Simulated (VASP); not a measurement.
# SrZrO3 (Pm-3m) in VASP: Born charges and dielectric tensor with LDA

Aim: the Born charges and dielectric tensor of SrZrO3 with LDA.

Program: VASP 6.6.1. These are calculated values, not measurements. Logs are shortened: lines on timing, memory, paths and dates and some standing lists are left out, and cuts for length are marked.

## 1. The structure

Symmetry: Pm-3m, No. 221, cubic system. The conventional cell has a = 4.099 Å, b = 4.099 Å, c = 4.099 Å, α = 90.00°, β = 90.00°, γ = 90.00°. Around Sr (site symmetry m-3m) lie 12 O at 2.90 Å. Around Zr (site symmetry m-3m) lie 6 O at 2.05 Å. Around O (site symmetry 4/mmm) lie 2 Zr at 2.05 Å.

Measurements of this composition are mostly on another form, of space group No. 62.

## 2. Born charges and dielectric tensor, LDA

INCAR reads:

```
SYSTEM = SrZrO3
ALGO = Normal
EDIFF = 1E-8
ENCUT = 600
GGA = CA
IBRION = 8
ISIF = 2
ISMEAR = 0
LASPH = .True.
LCHARG = .False.
LEPSILON = .True.
LREAL = .False.
LWAVE = .False.
NELM = 60
NSW = 1
PREC = Accurate
SIGMA = 0.02
```

KPOINTS reads:

```
k-points
0
Gamma
  8 8 8
  0 0 0
```

POSCAR reads:

```
SrZrO3
1.0
    4.0988500000      0.0000000000      0.0000000000
    0.0000000000      4.0988500000      0.0000000000
    0.0000000000      0.0000000000      4.0988500000
Sr Zr O
1 1 3
Direct
    0.5000000000      0.5000000000      0.5000000000
    0.0000000000      0.0000000000      0.0000000000
    0.0000000000      0.5000000000      0.0000000000
    0.0000000000      0.0000000000      0.5000000000
    0.5000000000      0.0000000000      0.0000000000
```

Potentials or basis: VASP PAW LDA potentials, release 64 (Sr_sv, Zr_sv, O).

On the command line:

```sh
$ cat potpaw_LDA.64/Sr_sv/POTCAR potpaw_LDA.64/Zr_sv/POTCAR potpaw_LDA.64/O/POTCAR > POTCAR
$ mpirun -np 1 vasp_std > vasp.out
```

OUTCAR:

```text
SYSTEM = SrZrO3
   EDIFF = 1E-8
   ENCUT = 600
   GGA = CA
   IBRION = 8
   ISIF = 2
   ISMEAR = 0
   LASPH = .True.
   LEPSILON = .True.
   LREAL = .False.
   NELM = 60
   NSW = 1
   PREC = Accurate

 ion  position               nearest neighbor table
   1  0.500  0.500  0.500-   3 2.90   4 2.90   5 2.90   3 2.90   5 2.90   4 2.90   5 2.90   5 2.90
                             3 2.90   4 2.90   3 2.90   4 2.90   2 3.55   2 3.55   2 3.55   2 3.55
   2  0.000  0.000  0.000-   3 2.05   4 2.05   5 2.05   4 2.05   3 2.05   5 2.05   1 3.55   1 3.55
                             1 3.55   1 3.55   1 3.55   1 3.55   1 3.55   1 3.55
   3  0.000  0.500  0.000-   2 2.05   2 2.05   1 2.90   1 2.90   1 2.90   1 2.90
   4  0.000  0.000  0.500-   2 2.05   2 2.05   1 2.90   1 2.90   1 2.90   1 2.90
   5  0.500  0.000  0.000-   2 2.05   2 2.05   1 2.90   1 2.90   1 2.90   1 2.90

  LATTYP: Found a simple cubic cell.
 ALAT       =     4.0988500000

  Lattice vectors:

 A1 = (   4.0988500000,   0.0000000000,   0.0000000000)
 A2 = (   0.0000000000,   4.0988500000,   0.0000000000)
 A3 = (   0.0000000000,   0.0000000000,   4.0988500000)

Analysis of symmetry for initial positions (statically):
=====================================================================
 Subroutine PRICEL returns:
 Original cell was already a primitive cell.

 Routine SETGRP: Setting up the symmetry group for a
 simple cubic supercell.

 Subroutine GETGRP returns: Found 48 space group operations
 (whereof 48 operations were pure point group operations)
 out of a pool of 48 trial point group operations.

The static configuration has the point symmetry O_h .

Analysis of symmetry for dynamics (positions and initial velocities):
=====================================================================
 Subroutine PRICEL returns:
 Original cell was already a primitive cell.

 Routine SETGRP: Setting up the symmetry group for a
 simple cubic supercell.

 Subroutine GETGRP returns: Found 48 space group operations
 (whereof 48 operations were pure point group operations)
 out of a pool of 48 trial point group operations.

The dynamic configuration has the point symmetry O_h .

 Subroutine INISYM returns: Found 48 space group operations
 (whereof 48 operations are pure point group operations),
 and found     1 'primitive' translations

----------------------------------------------------------------------------------------

                                     Primitive cell

  volume of cell :      68.8630

  direct lattice vectors                    reciprocal lattice vectors
     4.098850000  0.000000000  0.000000000     0.243970870  0.000000000  0.000000000
     0.000000000  4.098850000  0.000000000     0.000000000  0.243970870  0.000000000
     0.000000000  0.000000000  4.098850000     0.000000000  0.000000000  0.243970870

  length of vectors
     4.098850000  4.098850000  4.098850000     0.243970870  0.243970870  0.243970870

  position of ions in fractional coordinates (direct lattice)
     0.500000000  0.500000000  0.500000000
     0.000000000  0.000000000  0.000000000
[... 872 lines left out ...]
 -----------------------------------------------------------------------------
    -0.01196  0.00000 -0.00000
     0.00000  0.03768 -0.00000
    -0.00000 -0.00000 -0.01196

 MACROSCOPIC STATIC DIELECTRIC TENSOR (including local field effects in DFT)
 ------------------------------------------------------
           4.627509     0.000000    -0.000000
           0.000000     4.627509    -0.000000
           0.000000     0.000000     4.627509
 ------------------------------------------------------

 PIEZOELECTRIC TENSOR (including local field effects)  for field in x, y, z        (e  Angst)
          XX          YY          ZZ          XY          YZ          ZX
  --------------------------------------------------------------------------------
  x     0.00000     0.00000     0.00000     0.00000     0.00000     0.00000
  y     0.00000     0.00000     0.00000     0.00000     0.00000     0.00000
  z     0.00000     0.00000     0.00000     0.00000     0.00000     0.00000

 PIEZOELECTRIC TENSOR (including local field effects)  for field in x, y, z        (C/m^2)
          XX          YY          ZZ          XY          YZ          ZX
  --------------------------------------------------------------------------------
  x     0.00000     0.00000     0.00000     0.00000     0.00000     0.00000
  y     0.00000     0.00000     0.00000     0.00000     0.00000     0.00000
  z     0.00000     0.00000     0.00000     0.00000     0.00000     0.00000

 BORN EFFECTIVE CHARGES (including local field effects) (in |e|, cummulative output)
 ---------------------------------------------------------------------------------
 ion    1
    1     2.57214    -0.00000     0.00000
    2     0.00000     2.57214     0.00000
    3     0.00000     0.00000     2.57214
 ion    2
    1     5.99958     0.00000     0.00000
    2    -0.00000     5.99958    -0.00000
    3    -0.00000     0.00000     5.99958
 ion    3
    1    -1.87288     0.00000     0.00000
    2    -0.00000    -4.82595    -0.00000
    3     0.00000    -0.00000    -1.87288
 ion    4
    1    -1.87288    -0.00000     0.00000
    2     0.00000    -1.87288     0.00000
    3    -0.00000    -0.00000    -4.82595
 ion    5
    1    -4.82595     0.00000     0.00000
    2     0.00000    -1.87288     0.00000
    3     0.00000     0.00000    -1.87288

 INTERNAL STRAIN TENSOR FOR ION    5 for displacements in x,y,z  (eV/Angst):
          X           Y           Z          XY          YZ          ZX
  --------------------------------------------------------------------------------
  x     0.00000     0.00000     0.00000     0.00000     0.00000     0.00000
  y     0.00000     0.00000     0.00000     0.00000     0.00000     0.00000
  z     0.00000     0.00000     0.00000     0.00000     0.00000     0.00000

 SECOND DERIVATIVES (NOT SYMMETRIZED)
 ------------------------------------
               1X          1Y          1Z          2X          2Y          2Z          3X          3Y          3Z          4X          4Y          4Z          5X          5Y          5Z
  1X    -1.344459    0.000000   -0.000000    3.120246   -0.000000    0.000000   -1.450655   -0.000000    0.000000   -1.450655   -0.000000   -0.000000    1.125524   -0.000000   -0.000000
  1Y     0.000000   -1.344459   -0.000000   -0.000000    3.120246    0.000000   -0.000000    1.125524   -0.000000    0.000000   -1.450655   -0.000000   -0.000000   -1.450655   -0.000000
  1Z    -0.000000   -0.000000   -1.344459   -0.000000   -0.000000    3.120246   -0.000000   -0.000000   -1.450655   -0.000000   -0.000000    1.125524   -0.000000    0.000000   -1.450655
  2X     3.113504    0.000000   -0.000000  -12.166311    0.000000    0.000000   -0.497678   -0.000000   -0.000000   -0.497678   -0.000000   -0.000000   10.048163    0.000000   -0.000000
  2Y     0.000000    3.113504   -0.000000   -0.000000  -12.166311    0.000000   -0.000000   10.048163    0.000000    0.000000   -0.497678   -0.000000   -0.000000   -0.497678   -0.000000
  2Z    -0.000000   -0.000000    3.113504    0.000000    0.000000  -12.166311   -0.000000   -0.000000   -0.497678    0.000000   -0.000000   10.048163   -0.000000    0.000000   -0.497678
  3X    -1.452864    0.000000    0.000000   -0.517001    0.000000    0.000000   -0.994319    0.000000    0.000000   -0.813889    0.000000    0.000000    3.778073    0.000000    0.000000
  3Y     0.000000    1.121227    0.000000   -0.000000   10.025057    0.000000    0.000000  -18.697055    0.000000    0.000000    3.775385   -0.000000    0.000000    3.775385    0.000000
  3Z     0.000000    0.000000   -1.452864    0.000000    0.000000   -0.517001    0.000000    0.000000   -0.994319    0.000000    0.000000    3.778073    0.000000    0.000000   -0.813889
  4X    -1.452864    0.000000    0.000000   -0.517001    0.000000    0.000000   -0.813889    0.000000    0.000000   -0.994319    0.000000    0.000000    3.778073    0.000000    0.000000
  4Y     0.000000   -1.452864    0.000000    0.000000   -0.517001    0.000000    0.000000    3.778073    0.000000    0.000000   -0.994319    0.000000    0.000000   -0.813889    0.000000
  4Z     0.000000    0.000000    1.121227    0.000000    0.000000   10.025057   -0.000000   -0.000000    3.775385    0.000000    0.000000  -18.697055    0.000000    0.000000    3.775385
  5X     1.121227   -0.000000    0.000000   10.025057   -0.000000    0.000000    3.775385   -0.000000    0.000000    3.775385    0.000000   -0.000000  -18.697055    0.000000    0.000000
  5Y     0.000000   -1.452864    0.000000    0.000000   -0.517001    0.000000    0.000000    3.778073    0.000000    0.000000   -0.813889    0.000000    0.000000   -0.994319    0.000000
  5Z     0.000000    0.000000   -1.452864    0.000000    0.000000   -0.517001    0.000000    0.000000   -0.813889    0.000000    0.000000    3.778073    0.000000    0.000000   -0.994319

 Eigenvectors and eigenvalues of the dynamical matrix
 ----------------------------------------------------

   1 f  =   17.976151 THz   112.947487 2PiTHz  599.619852 cm-1    74.343353 meV
             X         Y         Z           dx          dy          dz
      2.049425  2.049425  2.049425     0.027046   -0.000089    0.000000
      0.000000  0.000000  0.000000     0.211249   -0.000699    0.000000
      0.000000  2.049425  0.000000     0.186815    0.003112    0.000000
      0.000000  0.000000  2.049425     0.186815   -0.000618    0.000000
      2.049425  0.000000  0.000000    -0.940655   -0.000618   -0.000000
[... 105 lines left out ...]
  15 f/i=    2.714082 THz    17.053078 2PiTHz   90.532022 cm-1    11.224535 meV
             X         Y         Z           dx          dy          dz
      2.049425  2.049425  2.049425     0.084697    0.636106    0.017608
      0.000000  0.000000  0.000000    -0.016068   -0.120679   -0.003341
      0.000000  2.049425  0.000000    -0.067771   -0.210982   -0.014090
      0.000000  0.000000  2.049425    -0.067771   -0.508986   -0.005840
      2.049425  0.000000  0.000000    -0.028092   -0.508986   -0.014090

--------------------------------------------------------------------------------------------------------

 MACROSCOPIC STATIC DIELECTRIC TENSOR IONIC CONTRIBUTION
 ------------------------------------------------------
           5.660699    -0.000000     0.000000
          -0.000000     5.660699    -0.000000
           0.000000     0.000000     5.660699
 ------------------------------------------------------

 ELASTIC MODULI CONTR FROM IONIC RELAXATION (kBar)
 Direction    XX          YY          ZZ          XY          YZ          ZX
 --------------------------------------------------------------------------------
 XX           0.0000      0.0000      0.0000      0.0000      0.0000      0.0000
 YY           0.0000      0.0000      0.0000      0.0000      0.0000      0.0000
 ZZ           0.0000      0.0000      0.0000      0.0000      0.0000      0.0000
 XY           0.0000      0.0000      0.0000      0.0000      0.0000      0.0000
 YZ           0.0000      0.0000      0.0000      0.0000      0.0000      0.0000
 ZX           0.0000      0.0000      0.0000      0.0000      0.0000      0.0000
 --------------------------------------------------------------------------------

 PIEZOELECTRIC TENSOR IONIC CONTR  for field in x, y, z        (C/m^2)
          XX          YY          ZZ          XY          YZ          ZX
  --------------------------------------------------------------------------------
  x     0.00000     0.00000     0.00000     0.00000     0.00000     0.00000
  y     0.00000     0.00000     0.00000     0.00000     0.00000     0.00000
  z     0.00000     0.00000     0.00000     0.00000     0.00000     0.00000
```

It took 39 min on 1 thread of AMD EPYC 9R45 (Zen 5), shared host; peak memory 0.74 GiB.

Results:

* Band gap on the k mesh: 3.29 eV, indirect (least direct gap 3.53 eV)
* Electronic dielectric tensor (diagonal): 4.63
* Born charges (mean of the diagonal): Sr +2.57; Zr +6.00; O -2.86 e
* Highest phonon frequency at Γ, LO-TO splitting left out: 600 cm⁻¹
* Most unstable mode: 91i cm⁻¹

Phonon frequencies in cm⁻¹ (negative: imaginary):
| q point | frequencies |
| --- | --- |
| (0.000, 0.000, 0.000) | -91 -91 -91 1 1 1 55 55 55 194 194 194 600 600 600 |

Electronic dielectric tensor:
```
4.63 0.00 0.00
0.00 4.63 0.00
0.00 0.00 4.63
```

Born effective charge tensors (e):
atom 1, Sr
```
2.57 0.00 0.00
0.00 2.57 0.00
0.00 0.00 2.57
```
atom 2, Zr
```
6.00 0.00 0.00
0.00 6.00 0.00
0.00 0.00 6.00
```
atom 3, O
```
-1.87  0.00  0.00
 0.00 -4.83  0.00
 0.00  0.00 -1.87
```
atom 4, O
```
-1.87  0.00  0.00
 0.00 -1.87  0.00
 0.00  0.00 -4.83
```
atom 5, O
```
-4.83  0.00  0.00
 0.00 -1.87  0.00
 0.00  0.00 -1.87
```

Caveat: some modes are imaginary. A k mesh can miss the band edges.
